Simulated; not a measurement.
# A vibration from a frozen displacement in AlGaN₂

The calculation used DFT PBE, scalar-relativistic, plane waves, PAW. Cutoff 420 eV, Γ-centred 12×12×6 k-points, Gaussian smearing of 0.05 eV. No spin polarisation. Energies are free energies at this smearing, counted from the undisturbed cell; pressure is positive in compression.

Zero of the scan (relaxed at this level; it needn't be the usual structure):

```
CELL_PARAMETERS angstrom
3.17222 0.00000 0.00000
-1.58611 2.74722 0.00000
0.00000 0.00000 5.14278
ATOMIC_POSITIONS crystal
Al 0.00000 0.00000 0.99930
Ga 0.66667 0.33333 0.49727
N 0.66667 0.33333 0.11166
N 0.00000 0.00000 0.62817
```

Every Ga atom is moved by x along the Cartesian unit vector (0.577, 0.577, 0.577); the cell and all other atoms stay fixed. The cell's volume is 44.82 Å³; the moved atoms weigh 69.723 u together and the others 54.996 u.

| x (Å) | ΔE (meV/cell) | total force on the moved atoms along the move (eV/Å) | pressure (GPa) |
| --- | --- | --- | --- |
| -0.3000 | 633.12 | 4.0573 | 4.1539 |
| -0.2250 | 362.47 | 3.1447 | 2.3161 |
| -0.1500 | 163.44 | 2.1511 | 0.9752 |
| -0.0750 | 41.32 | 1.0966 | 0.1898 |
| 0.0000 | 0.00 | -0.0004 | 0.0047 |
| 0.0750 | 42.06 | -1.1246 | 0.4498 |
| 0.1500 | 169.05 | -2.2633 | 1.5403 |
| 0.2250 | 381.66 | -3.4059 | 3.2787 |
| 0.2625 | 520.07 | -3.9756 | 4.3885 |
| 0.3000 | 679.79 | -4.5425 | 5.6559 |

What frequency belongs to this motion?

The force constant is k = −dF/dx = 14.808 eV/Å², from the parabola through x = -0.0750, 0 and 0.0750. In every cell the moved atoms swing against the rest, so the mass is μ = m₁m₂/(m₁ + m₂) = 30.745 u, and ν̃ = 521.5 cm⁻¹ × √(|k|/μ) = 362 cm⁻¹. The pattern needn't be a normal mode: ν̃² is then a weighted mean of the squared nonzero frequencies at the zone centre of this cell, taken without macroscopic field, so it lies between the lowest and the highest of them.

How far does the harmonic law reach?

At x = -0.300 Å, kx²/2 = 666.37 meV against the computed 633.12 meV (-5.0 %): the well is still close to harmonic there.

Cost: 10 runs of about 2.2 core-minutes in all, on Intel Xeon 6975P-C (Granite Rapids) (shared hosts).